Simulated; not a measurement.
Space group Cc (No. 9). a = 10.929 Å, b = 6.293 Å, c = 6.935 Å, α = 90.00°, β = 121.04°, γ = 90.00°
```
atom site symmetry x y z
  Ga    4a         1  0.5414  0.9038  0.1241
  Ga    4a         1  0.7003  0.4316  0.1161
   S    4a         1  0.9911  0.0834  0.9805
   S    4a         1  0.8384  0.3986  0.5027
   S    4a         1  0.6781  0.0804  0.0093
```

Equation of state of this Ga₂S₃ structure (not necessarily the ground state), with shape and atoms relaxed at each volume where symmetry leaves them free. Computed with DFT LDA, scalar-relativistic, plane waves, PAW.

Settings: cutoff 420 eV, Γ-centred mesh 6×6×6 on the computed 10-atom cell, Gaussian smearing of 0.02 eV; no spin polarisation.

| V (Å³/atom) | E − E(largest V) (meV/atom) | P (GPa) | gap on mesh (eV) |
| --- | --- | --- | --- |
| 19.208 | 2.82 | 3.01 | 1.88 |
| 19.821 | -5.40 | 1.34 | 1.82 |
| 20.434 | -7.87 | -0.01 | 1.76 |
| 21.047 | -5.74 | -1.07 | 1.72 |
| 21.660 | 0.00 | -1.90 | 1.69 |

Task: Fit a third-order Birch–Murnaghan equation to E(V).

Result: V0 = 20.43 Å³/atom, B0 = 40 GPa, B0' = 6.8.

Wall times with 10 atoms in the input, where recorded: LDA fixed-volume relaxation (4 runs), 62 to 94 s each on 2 threads of AMD EPYC 9R45 (Zen 5); LDA cell relaxation, 3.3 min on 2 threads of Arm Neoverse V2. This isn't a like-for-like benchmark. The hosts were shared, and the program was a development build.
